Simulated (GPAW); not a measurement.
Crystal: TiAg.

```
CELL_PARAMETERS angstrom
2.90381 0.00000 0.00000
0.00000 2.90381 0.00000
0.00000 0.00000 8.13270
ATOMIC_POSITIONS crystal
Ag 0.50000 0.00000 0.62675
Ag 0.00000 0.50000 0.37325
Ti 0.50000 0.00000 0.11651
Ti 0.00000 0.50000 0.88349
```

The cell comes from a database or a generator and needn't be the stable form of this composition.

- Program: GPAW 26.7.0
- Task: relaxation of cell and atoms
- Functional: PBEsol
- Dispersion: D3(BJ)+ATM
- Potentials or basis: PAW data sets generated in the run's folder for this functional
- Cutoff: 600 eV
- Basis: pw
- k mesh: 6 × 6 × 3
- Occupations: fermi-dirac, width 0.05 eV
- Spin: no spin polarisation

At the start: pressure -7.7 GPa; volume 17.14 Å³/atom.

Task: Where does the relaxation end?

Result: Over 6 steps the energy falls by 26.0 meV/atom and the volume is 16.05 Å³/atom (-6.4 %); space group P4/nmm (No. 129, to 0.05 Å).

The path:
| step | energy change (eV) | largest force (eV/Å) | pressure (GPa) | volume (Å³) |
| --- | --- | --- | --- | --- |
| 1 | 0.0000 | 0.1242 | -7.73 | 68.58 |
| 2 | -0.0264 | 0.1239 | -6.83 | 67.97 |
| 3 | -0.1012 | 0.0552 | 0.91 | 63.79 |
| 4 | -0.1036 | 0.0533 | -0.01 | 64.20 |
| 5 | -0.1037 | 0.0420 | 0.00 | 64.20 |
| 6 | -0.1041 | 0.0147 | -0.01 | 64.18 |

Final structure:
```
Ag Ti
1.0
     2.83964    0.00000    0.00000
     0.00000    2.83964    0.00000
     0.00000    0.00000    7.95962
Ag Ti
2 2
Direct
  0.50000 0.00000 0.62614
  0.00000 0.50000 0.37386
  0.50000 0.00000 0.11901
  0.00000 0.50000 0.88099
```

Caveat: the k mesh is coarse (spacing up to 0.36 Å⁻¹), so the values aren't converged; the real-space grid changes only in steps as the cell moves; pairwise dispersion overbinds metals, which lowers pressure and volume.

The GPAW run behind this (4 atoms in its input) took 5.4 min on one thread of Arm Neoverse V1. The host was shared with other jobs.
